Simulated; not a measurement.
Crystal: SbAs.

```
Sb As
1.0
     2.01275    1.16206    3.61233
    -2.01275    1.16206    3.61233
     0.00000   -2.32412    3.61233
Sb As
1 1
Cartesian
  0.0000 0.0000 5.4185
  0.0000 0.0000 0.0000
```

Measurements of this composition are mostly on another form, of space group No. 160.

Base run:

- Program: an electronic-structure code
- Functional: LDA
- Potentials or basis: all-electron LAPW, scalar-relativistic
- Cutoff: 205 eV (chosen from the basis error)
- Basis error allowed: 0.001 eV/atom
- k mesh: 8 × 8 × 8
- Occupations: tetrahedron
- Spin: no spin polarisation

Its results: band gap on the k mesh none (metal or under the smearing width); pressure -5.2 GPa.

Question: The run is repeated on the same cell with these changes: functional from LDA to PBE; occupations from tetrahedron to gaussian, width 0.02 eV. What comes out?

Answer: Band gap on the k mesh none (metal or under the smearing width); pressure -1.3 GPa.

Caveats: with tetrahedron occupations forces and stress needn't match the slope of the energy (some runs).

Wall-clock times with 2 atoms in the input: PBE single point, 17 s; LDA single point, 18 s. They ran on one thread of Arm Neoverse V1. This isn't a like-for-like benchmark. The hosts were shared with other jobs. The program was a development build.
